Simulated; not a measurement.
The system is RbH.

```
Rb H
1.0
     0.00000    3.01850    3.01850
     3.01850    0.00000    3.01850
     3.01850    3.01850    0.00000
Rb H
1 1
Direct
  0.00000 0.00000 0.00000
  0.50000 0.50000 0.50000
```

Base run:

| Item | Value |
| --- | --- |
| Program | unnamed code |
| Functional | PBEsol |
| Potentials or basis | all-electron LAPW, scalar-relativistic |
| Cutoff | 108 eV (chosen from the basis error) |
| Basis error allowed | 0.001 eV/atom |
| k mesh | 8 × 8 × 8 |
| Occupations | fermi-dirac, width 0.05 eV |
| Spin | no spin polarisation |

Its results: band gap on the k mesh 2.73 eV, direct; pressure -0.6 GPa.

Question: After a change of settings the same cell gave: band gap on the k mesh 2.53 eV, direct; pressure -1.5 GPa. Which change was it?
A. functional from PBEsol to PBE
B. functional from PBEsol to LDA
C. functional from PBEsol to r2SCAN

Answer: B.

LDA binds more tightly than PBEsol, so the same cell stands under less pressure.

Wall-clock times with 2 atoms in the input: LDA band structure, 3.3 s; PBEsol band structure, 3.4 s; PBE band structure, 3.7 s; r2SCAN band structure, 4.7 s. They ran on one thread of Arm Neoverse V1. This isn't a like-for-like benchmark. The hosts were shared, so the times are rough. The program was a development build.
